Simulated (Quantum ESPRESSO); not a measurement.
# ZrC (Fm-3m) in Quantum ESPRESSO: further runs

Aim: see how the results for ZrC move with the level of theory and the settings. Levels: rev-vdW-DF2, AM05, LDA. Tasks: band structure, single point, equation of state.

All numbers are computed with Quantum ESPRESSO 7.5; they aren't measurements. Logs are shortened: lines on timing, memory, paths and dates and some standing lists are left out, and cuts for length are marked.

### Step 1. The structure

The structure is cubic, space group Fm-3m (No. 225). The conventional cell has a = 4.730 Å, b = 4.730 Å, c = 4.730 Å, α = 90.00°, β = 90.00°, γ = 90.00°. Around Zr (site symmetry m-3m) lie 6 C at 2.37 Å. Around C (site symmetry m-3m) lie 6 Zr at 2.37 Å.

### Step 2. Band structure, rev-vdW-DF2

pw.in reads:

```
&CONTROL
  calculation = 'scf'
  prefix = 'pwscf'
  outdir = './tmp'
  pseudo_dir = './pseudo'
  tprnfor = .true.
  tstress = .true.
  disk_io = 'low'
/
&SYSTEM
  ibrav = 0
  nat = 2
  ntyp = 2
  ecutwfc = 82
  nbnd = 14
  input_dft = 'vdw-df2-b86r'
  occupations = 'smearing'
  smearing = 'fd'
  degauss = 0.00367493
/
&ELECTRONS
  conv_thr = 4d-10
  electron_maxstep = 120
  mixing_beta = 0.5
/
ATOMIC_SPECIES
Zr    91.2240 Zr.upf
C     12.0110 C.upf
CELL_PARAMETERS angstrom
   0.0000000000    2.3650000000    2.3650000000
   2.3650000000    0.0000000000    2.3650000000
   2.3650000000    2.3650000000    0.0000000000
ATOMIC_POSITIONS angstrom
Zr     2.3650000000    2.3650000000    2.3650000000
C      0.0000000000    0.0000000000    0.0000000000
K_POINTS automatic
10 10 10 0 0 0
```

bands.in reads:

```
&CONTROL
  calculation = 'bands'
  prefix = 'pwscf'
  outdir = './tmp'
  pseudo_dir = './pseudo'
  disk_io = 'low'
  verbosity = 'high'
/
&SYSTEM
  ibrav = 0
  nat = 2
  ntyp = 2
  ecutwfc = 82
  nbnd = 14
  input_dft = 'vdw-df2-b86r'
  occupations = 'smearing'
  smearing = 'fd'
  degauss = 0.00367493
/
&ELECTRONS
  conv_thr = 1d-08
  electron_maxstep = 120
  mixing_beta = 0.5
  diago_full_acc = .true.
/
ATOMIC_SPECIES
Zr    91.2240 Zr.upf
C     12.0110 C.upf
CELL_PARAMETERS angstrom
   0.0000000000    2.3650000000    2.3650000000
   2.3650000000    0.0000000000    2.3650000000
   2.3650000000    2.3650000000    0.0000000000
ATOMIC_POSITIONS angstrom
Zr     2.3650000000    2.3650000000    2.3650000000
C      0.0000000000    0.0000000000    0.0000000000
K_POINTS crystal
60
 0.0000000000  0.0000000000  0.0000000000 1
 0.0625000000  0.0000000000  0.0625000000 1
 0.1250000000  0.0000000000  0.1250000000 1
 0.1875000000  0.0000000000  0.1875000000 1
 0.2500000000  0.0000000000  0.2500000000 1
 0.3125000000  0.0000000000  0.3125000000 1
 0.3750000000  0.0000000000  0.3750000000 1
 0.4375000000  0.0000000000  0.4375000000 1
 0.5000000000  0.0000000000  0.5000000000 1
 0.5000000000  0.0625000000  0.5625000000 1
 0.5000000000  0.1250000000  0.6250000000 1
 0.5000000000  0.1875000000  0.6875000000 1
 0.5000000000  0.2500000000  0.7500000000 1
 0.4375000000  0.3125000000  0.7500000000 1
 0.3750000000  0.3750000000  0.7500000000 1
 0.3375000000  0.3375000000  0.6750000000 1
 0.3000000000  0.3000000000  0.6000000000 1
 0.2625000000  0.2625000000  0.5250000000 1
 0.2250000000  0.2250000000  0.4500000000 1
 0.1875000000  0.1875000000  0.3750000000 1
 0.1500000000  0.1500000000  0.3000000000 1
 0.1125000000  0.1125000000  0.2250000000 1
 0.0750000000  0.0750000000  0.1500000000 1
 0.0375000000  0.0375000000  0.0750000000 1
 0.0000000000  0.0000000000  0.0000000000 1
 0.0625000000  0.0625000000  0.0625000000 1
 0.1250000000  0.1250000000  0.1250000000 1
 0.1875000000  0.1875000000  0.1875000000 1
 0.2500000000  0.2500000000  0.2500000000 1
 0.3125000000  0.3125000000  0.3125000000 1
 0.3750000000  0.3750000000  0.3750000000 1
 0.4375000000  0.4375000000  0.4375000000 1
 0.5000000000  0.5000000000  0.5000000000 1
 0.5250000000  0.4500000000  0.5250000000 1
 0.5500000000  0.4000000000  0.5500000000 1
 0.5750000000  0.3500000000  0.5750000000 1
 0.6000000000  0.3000000000  0.6000000000 1
 0.6250000000  0.2500000000  0.6250000000 1
 0.5833333333  0.2500000000  0.6666666667 1
 0.5416666667  0.2500000000  0.7083333333 1
 0.5000000000  0.2500000000  0.7500000000 1
 0.5000000000  0.2857142857  0.7142857143 1
 0.5000000000  0.3214285714  0.6785714286 1
 0.5000000000  0.3571428571  0.6428571429 1
 0.5000000000  0.3928571429  0.6071428571 1
 0.5000000000  0.4285714286  0.5714285714 1
 0.5000000000  0.4642857143  0.5357142857 1
 0.5000000000  0.5000000000  0.5000000000 1
 0.4821428571  0.4821428571  0.5357142857 1
 0.4642857143  0.4642857143  0.5714285714 1
 0.4464285714  0.4464285714  0.6071428571 1
 0.4285714286  0.4285714286  0.6428571429 1
 0.4107142857  0.4107142857  0.6785714286 1
 0.3928571429  0.3928571429  0.7142857143 1
 0.3750000000  0.3750000000  0.7500000000 1
 0.6250000000  0.2500000000  0.6250000000 1
 0.5937500000  0.1875000000  0.5937500000 1
 0.5625000000  0.1250000000  0.5625000000 1
 0.5312500000  0.0625000000  0.5312500000 1
 0.5000000000  0.0000000000  0.5000000000 1
```

Potentials or basis: PseudoDojo 0.4.1 SR PBE standard.

On the command line:

```bash
> OMP_NUM_THREADS=1 pw.x -in pw.in > pw.out
> OMP_NUM_THREADS=1 pw.x -in bands.in > bands.out
```

pw.out:

```text
This program is part of the open-source Quantum ESPRESSO suite
     for quantum simulation of materials; please cite
         "P. Giannozzi et al., J. Phys.:Condens. Matter 21 395502 (2009);
         "P. Giannozzi et al., J. Phys.:Condens. Matter 29 465901 (2017);
         "P. Giannozzi et al., J. Chem. Phys. 152 154105 (2020);
     in publications or presentations arising from this work. More details at

     IMPORTANT: XC functional enforced from input :
     Exchange-correlation= VDW-DF2-B86R
                           (   1   4  26   0   2   0   0)
     Any further DFT definition will be discarded
     Please, verify this is what you really want

     Message from routine setup:
     using ibrav=0 with symmetry is DISCOURAGED, use correct ibrav instead

     G-vector sticks info
     --------------------
     sticks:   dense  smooth     PW     G-vecs:    dense   smooth      PW
     Sum         913     913    271                17933    17933    2975

     Using Slab Decomposition

     bravais-lattice index     =            0
     lattice parameter (alat)  =       6.3204  a.u.
     unit-cell volume          =     178.5336 (a.u.)^3
     number of atoms/cell      =            2
     number of atomic types    =            2
     number of electrons       =        16.00
     number of Kohn-Sham states=           14
     kinetic-energy cutoff     =      82.0000  Ry
     charge density cutoff     =     328.0000  Ry
     scf convergence threshold =      4.0E-10
     mixing beta               =       0.5000
     number of iterations used =            8  plain     mixing
     Exchange-correlation= VDW-DF2-B86R
                           (   1   4  26   0   2   0   0)

     celldm(1)=   6.320406  celldm(2)=   0.000000  celldm(3)=   0.000000
     celldm(4)=   0.000000  celldm(5)=   0.000000  celldm(6)=   0.000000

     crystal axes: (cart. coord. in units of alat)
               a(1) = (   0.000000   0.707107   0.707107 )
               a(2) = (   0.707107   0.000000   0.707107 )
               a(3) = (   0.707107   0.707107   0.000000 )

     reciprocal axes: (cart. coord. in units 2 pi/alat)
               b(1) = ( -0.707107  0.707107  0.707107 )
               b(2) = (  0.707107 -0.707107  0.707107 )
               b(3) = (  0.707107  0.707107 -0.707107 )

     PseudoPot. # 1 for Zr read from file:
     Zr.upf
     Pseudo is Norm-conserving + core correction, Zval = 12.0
     Generated using ONCVPSP code by D. R. Hamann
     Using radial grid of 1622 points,  6 beta functions with:
                l(1) =   0
                l(2) =   0
                l(3) =   1
                l(4) =   1
                l(5) =   2
                l(6) =   2

     PseudoPot. # 2 for C  read from file:
     C.upf
     Pseudo is Norm-conserving + core correction, Zval =  4.0
     Generated using ONCVPSP code by D. R. Hamann
     Using radial grid of 1248 points,  4 beta functions with:
                l(1) =   0
                l(2) =   0
                l(3) =   1
                l(4) =   1

     atomic species   valence    mass     pseudopotential
     Zr               12.00    91.22400     Zr( 1.00)
     C                 4.00    12.01100     C ( 1.00)

     48 Sym. Ops., with inversion, found

   Cartesian axes

     site n.     atom                  positions (alat units)
         1        Zr     tau(   1) = (   0.7071068   0.7071068   0.7071068  )
         2        C      tau(   2) = (   0.0000000   0.0000000   0.0000000  )

     number of k points=    47  Fermi-Dirac smearing, width (Ry)=  0.0037
                       cart. coord. in units 2pi/alat
        k(    1) = (   0.0000000   0.0000000   0.0000000), wk =   0.0020000
        k(    2) = (   0.0707107   0.0707107  -0.0707107), wk =   0.0160000
        k(    3) = (   0.1414214   0.1414214  -0.1414214), wk =   0.0160000
        k(    4) = (   0.2121320   0.2121320  -0.2121320), wk =   0.0160000
        k(    5) = (   0.2828427   0.2828427  -0.2828427), wk =   0.0160000
        k(    6) = (  -0.3535534  -0.3535534   0.3535534), wk =   0.0080000
[... 39 lines left out ...]
        k(   46) = (  -0.0707107  -0.3535534   0.6363961), wk =   0.0480000
        k(   47) = (  -0.7071068   0.2828427   0.0000000), wk =   0.0240000

     Dense  grid:    17933 G-vectors     FFT dimensions: (  40,  40,  40)

     Initial potential from superposition of free atoms

     starting charge      15.9976, renormalised to      16.0000

     %%%%%%%%%%%%%%%%%%%%%%%%%%%%%%%%%%%%%%%%%%%%%%%%%%%%%%%%%%%%%%%%%%%%%%%%
     %                                                                      %
     % You are using vdW-DF, which was implemented by the Thonhauser group. %
     % Please cite the following two papers that made this development      %
     % possible and the two reviews that describe the various versions:     %
     %                                                                      %
     %   T. Thonhauser et al., PRL 115, 136402 (2015).                      %
     %   T. Thonhauser et al., PRB 76, 125112 (2007).                       %
     %   K. Berland et al., Rep. Prog. Phys. 78, 066501 (2015).             %
     %   D.C. Langreth et al., J. Phys.: Condens. Matter 21, 084203 (2009). %
     %                                                                      %
     % If you are calculating stress with vdW-DF, please also cite:         %
     %                                                                      %
     %   R. Sabatini et al., J. Phys.: Condens. Matter 24, 424209 (2012).   %
     %                                                                      %
     %%%%%%%%%%%%%%%%%%%%%%%%%%%%%%%%%%%%%%%%%%%%%%%%%%%%%%%%%%%%%%%%%%%%%%%%

     %%%%%%%%%%%%%%%%%%%%%%%%%%%%%%%%%%%%%%%%%%%%%%%%%%%%%%%%%%%%%%%%%%%%%%%%
     %                                                                      %
     %  vdW-DF NEWS:                                                        %
     %                                                                      %
     %  * vdW-DF3 is now available. DOI: 10.1021/acs.jctc.0c00471           %
     %    use with input_dft = 'vdW-DF3-opt1' or 'vdW-DF3-opt2'             %
     %                                                                      %
     %  * Unscreened and range-separated hybrid vdW-DF-cx functionals       %
     %    DOI: 10.1063/1.4986522 and 10.1088/1361-648X/ac2ad2               %
     %    use with input_dft = 'vdW-DF-cx0'    and 'vdW-DF-ahcx'            %
     %  * Unscreened and range-separated hybrid vdW-DF2-b86r functionals    %
     %    DOI: 10.1063/1.4986522 and DOI: 10.1103/PhysRevX.12.041003        %
     %    use with input_dft = 'vdW-DF2-br0' and 'vdW-DF2-ahbr'             %
     %                                                                      %
     %%%%%%%%%%%%%%%%%%%%%%%%%%%%%%%%%%%%%%%%%%%%%%%%%%%%%%%%%%%%%%%%%%%%%%%%

     Starting wfcs are   14 randomized atomic wfcs

     Self-consistent Calculation

     iteration #  1     ecut=    82.00 Ry     beta= 0.50
     Davidson diagonalization with overlap
     ethr =  1.00E-02,  avg # of iterations =  3.5

     total energy              =    -113.24875259 Ry
     estimated scf accuracy    <       0.63528815 Ry

     iteration #  2     ecut=    82.00 Ry     beta= 0.50
     Davidson diagonalization with overlap
     ethr =  3.97E-03,  avg # of iterations =  2.1
[... 50 lines left out ...]
     total energy              =    -113.50582385 Ry
     estimated scf accuracy    <          6.3E-09 Ry

     iteration # 10     ecut=    82.00 Ry     beta= 0.50
     Davidson diagonalization with overlap
     ethr =  3.97E-11,  avg # of iterations =  3.0

     End of self-consistent calculation

          k = 0.0000 0.0000 0.0000 (  2229 PWs)   bands (ev):

   -33.5405 -11.2912 -11.2912 -11.2912   3.3755  15.5416  15.5416  15.5416
    15.6584  15.6584  15.6584  17.3503  17.3503  21.7199

          k = 0.0707 0.0707-0.0707 (  2205 PWs)   bands (ev):

   -33.5317 -11.3729 -11.2984 -11.2984   3.5939  14.2424  14.5378  14.5378
    16.0256  16.0256  16.4706  18.4426  18.4426  22.1924

          k = 0.1414 0.1414-0.1414 (  2220 PWs)   bands (ev):
[... 131 lines left out ...]
   -33.4191 -11.9466 -11.5842 -11.5394   4.6787  12.3113  12.7081  14.2015
    14.8516  19.4844  19.9950  20.0473  22.3752  25.1777

          k = 0.0000-0.5657 0.5657 (  2249 PWs)   bands (ev):

   -33.4171 -11.9005 -11.6845 -11.5128   4.9431  12.0083  12.3917  13.4405
    15.5542  19.5805  19.9370  20.9696  22.0816  25.9825

          k =-0.7071 0.0000 0.0000 (  2232 PWs)   bands (ev):

   -33.4161 -11.9770 -11.5573 -11.5573   4.5351  12.5455  12.8942  14.6565
    14.6565  18.9366  20.0695  20.0695  22.3292  24.8135

          k = 0.2828 0.1414 0.0000 (  2232 PWs)   bands (ev):

   -33.4899 -11.6475 -11.4152 -11.3408   4.5520  11.6827  13.2578  13.3376
    15.7494  18.0464  18.2541  19.2083  21.5532  24.4341

          k = 0.3536 0.2121-0.0707 (  2225 PWs)   bands (ev):

   -33.4646 -11.8161 -11.4735 -11.3650   5.1497  10.9345  12.4437  12.8033
    16.3774  18.5450  19.1187  20.3948  22.7846  24.8005

          k =-0.2828-0.4243 0.5657 (  2232 PWs)   bands (ev):
[... 41 lines left out ...]
   -33.4189 -11.8890 -11.6636 -11.5315   5.0357  11.9160  12.3646  12.9809
    16.0913  19.2694  20.0173  20.8573  22.2519  26.1812

          k =-0.0000-0.4243 0.5657 (  2240 PWs)   bands (ev):

   -33.4200 -11.8008 -11.7858 -11.4945   5.3117  11.3362  12.2840  12.6116
    17.0340  18.5877  19.9021  21.5904  22.2795  27.1843

          k =-0.7071 0.1414 0.0000 (  2242 PWs)   bands (ev):

   -33.4160 -11.9382 -11.5987 -11.5646   4.7416  12.4609  12.5934  13.5552
    15.4240  19.7345  19.8925  20.0727  22.2480  25.4977

          k =-0.1414-0.4243 0.7071 (  2242 PWs)   bands (ev):

   -33.4237 -11.8620 -11.6754 -11.5080   5.2779  11.3839  12.3378  12.5219
    16.9610  18.7186  19.9751  20.8628  22.7543  26.3430

          k =-0.0707-0.3536 0.6364 (  2244 PWs)   bands (ev):

   -33.4189 -11.8249 -11.7333 -11.5343   5.2931  11.5042  12.2670  12.4806
    17.7858  17.8211  20.0165  21.6758  21.8484  27.0841

          k =-0.7071 0.2828 0.0000 (  2226 PWs)   bands (ev):

   -33.4159 -11.8352 -11.7055 -11.5762   5.1250  12.2147  12.3150  12.3165
    16.9710  18.6103  20.0778  21.0432  21.8129  27.4062

     the Fermi energy is    14.6138 ev

!    total energy              =    -113.50582385 Ry
     estimated scf accuracy    <          3.3E-10 Ry
     smearing contrib. (-TS)   =      -0.00019033 Ry
     internal energy E=F+TS    =    -113.50563352 Ry

     The total energy is F=E-TS. E is the sum of the following terms:
     one-electron contribution =      -8.06784995 Ry
     hartree contribution      =      12.73698522 Ry
     xc contribution           =     -24.40050715 Ry
     ewald contribution        =     -93.77426165 Ry

     convergence has been achieved in  10 iterations

     Forces acting on atoms (cartesian axes, Ry/au):

     atom    1 type  1   force =    -0.00000000   -0.00000000    0.00000000
     atom    2 type  2   force =     0.00000000    0.00000000    0.00000000

     Total force =     0.000000     Total SCF correction =     0.000000

     Computing stress (Cartesian axis) and pressure

          total   stress  (Ry/bohr**3)                   (kbar)     P=      -46.49
  -0.00031603  -0.00000000  -0.00000000          -46.49       -0.00       -0.00
  -0.00000000  -0.00031603  -0.00000000           -0.00      -46.49       -0.00
  -0.00000000  -0.00000000  -0.00031603           -0.00       -0.00      -46.49

=------------------------------------------------------------------------------=
   JOB DONE.
=------------------------------------------------------------------------------=
```

Wall time 3.2 min (1 thread of AMD EPYC 7B13 (Zen 3), shared host); peak memory 0.11 GiB.

Results:

- Free energy: -1544.3254 eV
- Pressure: -4.6 GPa
- Band gap on the k mesh: none (metal or under the smearing width)

Levels at the corners of the path, in eV from the Fermi level:
```
point  band 6  band 7  band 8  band 9  band 10  band 11
    Γ    0.93    0.93    0.93    1.04     1.04     1.04
    X   -2.07   -1.72    0.04    0.04     4.32     5.46
    W   -2.61   -2.33   -2.33    3.20     3.20     5.46
    K   -3.01   -2.28   -1.56    1.47     4.71     5.22
    Γ    0.93    0.93    0.93    1.04     1.04     1.04
    L   -5.22   -2.89   -2.89    4.34     4.34     5.16
    U   -3.01   -2.28   -1.56    1.47     4.71     5.22
    W   -2.61   -2.33   -2.33    3.20     3.20     5.46
    L   -5.22   -2.89   -2.89    4.34     4.34     5.16
    K   -3.01   -2.28   -1.56    1.47     4.71     5.22
    U   -3.01   -2.28   -1.56    1.47     4.71     5.22
    X   -2.07   -1.72    0.04    0.04     4.32     5.46
```

Caveat: the potentials were made for another functional, which shifts forces and pressure.

### Step 3. Band structure, AM05, spin-orbit coupling, no magnetisation

pw.in reads:

```
&CONTROL
  calculation = 'scf'
  prefix = 'pwscf'
  outdir = './tmp'
  pseudo_dir = './pseudo'
  tprnfor = .true.
  tstress = .true.
  disk_io = 'low'
/
&SYSTEM
  ibrav = 0
  A = 3.34461508
  nat = 2
  ntyp = 2
  ecutwfc = 82
  nbnd = 28
  input_dft = 'XC-000I-000I-120L-135L-000I-000I'
  occupations = 'smearing'
  smearing = 'fd'
  degauss = 0.00367493
  noncolin = .true.
  lspinorb = .true.
/
&ELECTRONS
  conv_thr = 4d-10
  electron_maxstep = 120
  mixing_beta = 0.5
/
ATOMIC_SPECIES
Zr    91.2240 Zr.upf
C     12.0110 C.upf
CELL_PARAMETERS alat
   0.0000000000    0.7071067801    0.7071067801
   0.7071067801    0.0000000000    0.7071067801
   0.7071067801    0.7071067801    0.0000000000
ATOMIC_POSITIONS alat
Zr     0.7071067801    0.7071067801    0.7071067801
C      0.0000000000    0.0000000000    0.0000000000
K_POINTS automatic
10 10 10 0 0 0
```

Edit bands.in of step 2 so:

```diff
@@ -10,2 +10,3 @@
   ibrav = 0
+  A = 3.34461508
   nat = 2
@@ -13,4 +14,4 @@
   ecutwfc = 82
-  nbnd = 14
-  input_dft = 'vdw-df2-b86r'
+  nbnd = 28
+  input_dft = 'XC-000I-000I-120L-135L-000I-000I'
   occupations = 'smearing'
@@ -18,2 +19,4 @@
   degauss = 0.00367493
+  noncolin = .true.
+  lspinorb = .true.
 /
@@ -28,8 +31,8 @@
 C     12.0110 C.upf
-CELL_PARAMETERS angstrom
-   0.0000000000    2.3650000000    2.3650000000
-   2.3650000000    0.0000000000    2.3650000000
-   2.3650000000    2.3650000000    0.0000000000
-ATOMIC_POSITIONS angstrom
-Zr     2.3650000000    2.3650000000    2.3650000000
+CELL_PARAMETERS alat
+   0.0000000000    0.7071067801    0.7071067801
+   0.7071067801    0.0000000000    0.7071067801
+   0.7071067801    0.7071067801    0.0000000000
+ATOMIC_POSITIONS alat
+Zr     0.7071067801    0.7071067801    0.7071067801
 C      0.0000000000    0.0000000000    0.0000000000
```

Potentials or basis: PseudoDojo 0.4 FR PBE standard.

On the command line:

```bash
> OMP_NUM_THREADS=1 pw.x -in pw.in > pw.out
> OMP_NUM_THREADS=1 pw.x -in bands.in > bands.out
```

Run time: 2.1 min. Hardware: 1 thread of AMD EPYC 7B13 (Zen 3), shared host; peak memory 0.17 GiB.

It converged, with:

| Item | Value |
| --- | --- |
| Free energy | -1538.9006 eV |
| Pressure | -8.7 GPa |
| Band gap on the k mesh | none (metal or under the smearing width) |

Levels at the corners of the path, in eV from the Fermi level:
```
point  band 14  band 15  band 16  band 17  band 18  band 19
    Γ     0.97     0.97     0.97     1.01     1.01     1.01
    X    -1.80    -0.01    -0.01     0.10     0.10     4.36
    W    -2.45    -2.31    -2.31     3.21     3.21     3.22
    K    -2.33    -1.56    -1.56     1.44     1.44     4.77
    Γ     0.97     0.97     0.97     1.01     1.01     1.01
    L    -2.91    -2.89    -2.89     4.39     4.39     4.39
    U    -2.33    -1.56    -1.56     1.44     1.44     4.77
    W    -2.45    -2.31    -2.31     3.21     3.21     3.22
    L    -2.91    -2.89    -2.89     4.39     4.39     4.39
    K    -2.33    -1.56    -1.56     1.44     1.44     4.77
    U    -2.33    -1.56    -1.56     1.44     1.44     4.77
    X    -1.80    -0.01    -0.01     0.10     0.10     4.36
```

Caveat: the potentials were made for another functional, which shifts forces and pressure.

[end of part 1 of 2]
